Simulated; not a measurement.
SbPd (P6_3/mmc): electronic heat capacity and spin susceptibility from the density of states

Theory: DFT PBE, scalar-relativistic, plane waves, PAW.

Cutoff 420 eV; k points 12×12×8 on the computed 4-atom cell (Γ-centred); Gaussian smearing, width 0.10 eV; no spin polarisation.

Relaxed cell: P6_3/mmc, a = 4.145 Å, b = 4.145 Å, c = 5.684 Å, α = 90.00°, β = 90.00°, γ = 120.00°, 4 atoms in the primitive cell. Whether it is the stable form of this composition wasn't checked.

The density of states at the Fermi level is 1.842 states/eV in the cell of 4 atoms (2 formula units; both spins, tetrahedra on a 18×18×12 mesh).

**Question.** What Sommerfeld coefficient and Pauli susceptibility does this give?

**Answer.** Per formula unit N(E_F) = 0.921 states/eV. γ = (π²/3) k_B² N(E_F) N_A = 2.357 mJ/(mol K²) per state/eV, so γ = 2.2 mJ/(mol K²), a mole of formula units. χ_P = μ_B² N(E_F) N_A = 3.23×10⁻⁵ emu/mol per state/eV gives 3.0×10⁻⁵ emu/mol. This is the bare band result: a measured γ of the same phase is as a rule larger by a factor 1 + λ from phonons and spin fluctuations, the spin part of χ is larger by the Stoner factor, and a measured χ also holds orbital and core terms. N(E_F) at one energy is sensitive to the mesh where the density of states has sharp peaks.

Spin-orbit coupling is left out, which matters for the bands of heavy elements.

Cost: a run of the PBE single point behind this (4 atoms in its input) took 76 s of wall time on one thread of Arm Neoverse V1. Launch command: `dft run input.yaml --threads 1 --pin off --max-ram 2560MiB --backend cpu --events-out ev --progress --plain --runs-dir out`. The host was shared, and the program was a development build.
